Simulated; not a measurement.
## ¹⁷O quadrupole couplings across 8 crystals

Computed with an electronic-structure code: DFT, PBE, plane waves and PAW, scalar-relativistic, 420 eV cutoff. Q = -25.58 mb (Pyykkö 2018), I = 5/2. The cells come from the COD and the Materials Project (computed, not necessarily observed phases), with the atoms as given or relaxed (PBE, cell held). Calculated pressures reach 4 GPa in size and forces 0.5 eV/Å in them. Spin–orbit coupling is left out, which moves gradients at and beside heavy atoms (La, Pb) by some per cent and at some sites by far more. At most two sites a crystal are listed; metals, magnetic cells and gradients under 0.03 × 10²¹ V/m² (0.12 where the gap is under 1 eV) that symmetry doesn't force to zero are left out, and those under about 0.1 are uncertain even in sign.

```
      crystal  space group                                                     first shell of O  C_Q (MHz)     η
       KPH2O4         Fdd2                1 P at 1.53 Å; also 1 H at 1.44 Å, 2 K at 2.76–2.83 Å      -5.23  0.33
      Sr2GeO4       P2_1/c                             1 Ge at 1.77 Å; also 4 Sr at 2.53–2.78 Å      -4.83  0.17
      Sr2GeO4       P2_1/c                             1 Ge at 1.76 Å; also 4 Sr at 2.54–3.08 Å      -5.10  0.25
       SrN2O6         Pa-3                              1 N at 1.26 Å; also 2 Sr at 2.72–2.85 Å          ?     ?
    Y2Be2SiO7      P-42_1m              1 Be at 1.58 Å; also 3 Y at 2.29–2.39 Å, 2 Si at 3.13 Å     -0.826  0.29
CaAl4Si2H2O12           Cc      1 Si at 1.65 Å, 1 Al at 1.78 Å, angle 118°; also 1 Ca at 2.44 Å      -3.43  1.00
       KPH2O4         Fdd2    1 H at 1.06 Å, 1 P at 1.59 Å, angle 112°; also 2 K at 2.79–2.90 Å      -6.41  0.79
    Y2Be2SiO7      P-42_1m  1 Si at 1.64 Å, 1 Be at 1.69 Å, angle 116°; also 2 Y at 2.34–2.62 Å      -2.63  0.31
CaAl4Si2H2O12           Cc              3 Al at 1.74–1.89 Å; also 1 H at 2.63 Å, 1 Si at 3.31 Å       2.96  0.28
       LaScO3         Pnma        2 Sc at 2.10–2.12 Å, 1 La at 2.41 Å; also 2 La at 2.70–2.89 Å      -1.20  0.23
      SnPb2O4     P4_2/mbc                  2 Sn at 2.11 Å, 1 Pb at 2.32 Å; also 1 Pb at 2.83 Å       3.56  0.41
      SnPb2O4     P4_2/mbc                                       1 Sn at 2.06 Å, 2 Pb at 2.21 Å       4.79  0.25
       LaScO3         Pnma                                  2 Sc at 2.11 Å, 2 La at 2.38–2.52 Å     -0.521  0.26
      TiGa2O5         C2/c                                       2 Ti at 2.02 Å, 2 Ga at 2.12 Å       2.36  0.01
      TiGa2O5         C2/c                                  1 Ti at 1.98 Å, 3 Ga at 2.00–2.29 Å      -2.65  0.94
```

Q: Estimate the withheld values.

A: SrN2O6 (1 N at 1.26 Å; also 2 Sr at 2.72–2.85 Å): C_Q = -12.8 MHz, η = 0.68.

By the number of first neighbours, |C_Q| spans 0.83 to 13 MHz with 1, 2.6 to 6.4 MHz with 2, 1.2 to 4.8 MHz with 3, 0.52 to 2.7 MHz with 4.

Where η is near 1 the sign of C_Q means little.

Run times: 8 timed runs behind this (inputs of 16 to 42 atoms) took 41 to 99 s of wall time each (median 56 s), on one thread of various Arm Neoverse and Intel Xeon processors. Launch command of the longest: `dft run input.yaml --threads 1 --pin off --max-ram 2560MiB --backend cpu --events-out ev --progress --plain --runs-dir out`. The hosts were shared, and the program was a development build.
